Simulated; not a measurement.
Input and command of a calculation (plane waves; scalar-relativistic PAW potentials unless the input names others):

```yaml
crystal:
  lattice:
    - [7.64413105, 0.0, 0.0]
    - [0.0, 7.64413105, 0.0]
    - [0.0, 0.0, 7.64413105]
  atoms:
    - { symbol: Cs, position: [0.5, 0.5, 0.5] }
    - { symbol: Au, position: [0.0, 0.0, 0.0] }
basis:
  ecutwfc: 420
kpoints:
  mp_grid: { grid: [6, 6, 6] }
hamiltonian:
  xc: pbesol
scf:
  occupations: { method: gaussian, width: 0.05 }
  max_iter: 75
output:
  forces: true
  eigenvalues: true
  stress: true
```

```bash
dft run input.yaml --threads 1 --pin off --max-ram 1228MiB --backend cpu --events-out ev --progress --plain --runs-dir out
```

Abridged log:
```
Pseudopotentials: kind: paw
Pseudopotential: Cs, paw, valence charge 9, recommended cutoff 420 eV (normal)
Pseudopotential: Au, paw, valence charge 19, recommended cutoff 420 eV (normal)
Functional definition: PBEsol
Crystal: 2 atoms, lattice volume = 446.668 Å³
Basis set: ecut = 420 eV, 8733 PW (Γ), exchange–correlation on 108×108×108 points (8 copies of the dense FFT grid, shifted against one another)
Bands: 18, of which v1, the nominal top of the filled ones, is band 14 counted from 1 (13 counted from 0)
Symmetry: 48 space group operations
Space group: Pm-3m (ITA 221), of the structure as read, at distance tolerance 7.6e-5 Å
k-points: 20 of 216
Initial density: superposition of atomic densities (neutral atoms: chi_scale 0, normalization atom), corrected by the library's trained network
Initial wavefunctions: pseudopotential atomic-orbital guess
Functional: x = pbesol(κ = 0.804, μ = 0.12345679), c = pbesol(β = 0.046)
SCF iter   1: F=—  HF=-18591.687381 eV  |F-HF|=—  |Δ(HF+E_count)|=         —  Δρ=8.90e-3  dr2=2.32e0  ethr=1.77e-3  ⟨swp⟩=6.6  Hψ=1978  notcnv=0
SCF iter   2: F=—  HF=-18590.900735 eV  |F-HF|=—  |Δ(HF+E_count)|=   7.87e-1  Δρ=6.26e-3  dr2=7.25e-1  ethr=1.77e-3  ⟨swp⟩=3.7  Hψ=810  notcnv=0
SCF iter   3: F=—  HF=-18590.674204 eV  |F-HF|=—  |Δ(HF+E_count)|=   2.27e-1  Δρ=5.08e-3  dr2=1.79e-1  ethr=1.77e-3  ⟨swp⟩=3.5  Hψ=817  notcnv=0
SCF iter   4: F=—  HF=-18590.643488 eV  |F-HF|=—  |Δ(HF+E_count)|=   3.07e-2  Δρ=1.38e-3  dr2=2.36e-2  ethr=6.41e-4  ⟨swp⟩=3.9  Hψ=676  notcnv=0
SCF iter   5: F=—  HF=-18590.649626 eV  |F-HF|=—  |Δ(HF+E_count)|=   6.14e-3  Δρ=4.81e-4  dr2=6.66e-3  ethr=8.44e-5  ⟨swp⟩=2.5  Hψ=731  notcnv=0
SCF iter   6: F=—  HF=-18590.648900 eV  |F-HF|=—  |Δ(HF+E_count)|=   7.26e-4  Δρ=7.36e-5  dr2=6.36e-5  ethr=2.38e-5  ⟨swp⟩=3.2  Hψ=627  notcnv=0
SCF iter   7: F=—  HF=-18590.649179 eV  |F-HF|=—  |Δ(HF+E_count)|=   2.79e-4  Δρ=3.69e-5  dr2=2.55e-5  ethr=2.27e-7  ⟨swp⟩=3.4  Hψ=608  notcnv=0  defer=1
SCF iter   8: F=—  HF=-18590.649201 eV  |F-HF|=—  |Δ(HF+E_count)|=   2.22e-5  Δρ=4.72e-6  dr2=1.35e-7  ethr=9.12e-8  ⟨swp⟩=2.1  Hψ=494  notcnv=0
SCF iter   9: F=-18590.649203 eV  HF=-18590.649203 eV  |F-HF|=7.59e-8  |Δ(HF+E_count)|=   1.58e-6  Δρ=1.18e-6  dr2=8.71e-9  ethr=3.57e-10  ⟨swp⟩=12.6  Hψ=2316  notcnv=0
SCF 1 converged in 9 iterations: F = -18590.649203 eV  dr2 = 8.71e-9
SCF converged after 9 iterations
Free energy (F): -18590.649203 eV
Harris-Foulkes:  -18590.649203 eV  (|F-HF|=7.59e-8)
Internal energy: -18590.649203 eV  (E = F + TS)
E sigma→0 (E₀):  -18590.649203 eV
Fermi energy:    -0.758139 eV
--- Forces (eV/Å), atoms counted from 1 ---
  atom   1  Cs     0.00000000     0.00000000     0.00000000
  atom   2  Au     0.00000000     0.00000000     0.00000000
--- Stress (GPa, compression-positive) ---
       -0.473804       0.000000       0.000000
        0.000000      -0.473804       0.000000
        0.000000       0.000000      -0.473804
  P = ⅓ Tr σ = -0.4738 GPa (-4.738 kbar)
```

Question: The run was meant for a cell not far from equilibrium. What should be changed?

Answer: The fault is a lattice typed in bohr (lattice vectors times 1.890). Setting it back cures it. The run converged all the same, with an energy at zero smearing 1.3 eV/atom above the reference's, pressure -0.47 GPa, largest force 0.000 eV/Å, gap on the mesh 1.18 eV, so convergence alone doesn't show that an input is right. A reference run of the cell with lattice vectors 4.0451 0.0000 0.0000; 0.0000 4.0451 0.0000; 0.0000 0.0000 4.0451 Å and the atoms in their places converged with pressure 1.63 GPa, largest force 0.000 eV/Å, gap on the mesh 0.66 eV.

Run times: 3 timed runs behind this (inputs of 2 atoms) took 0.83 to 4.4 s of wall time each, on one thread (processor not recorded). The program was a development build.
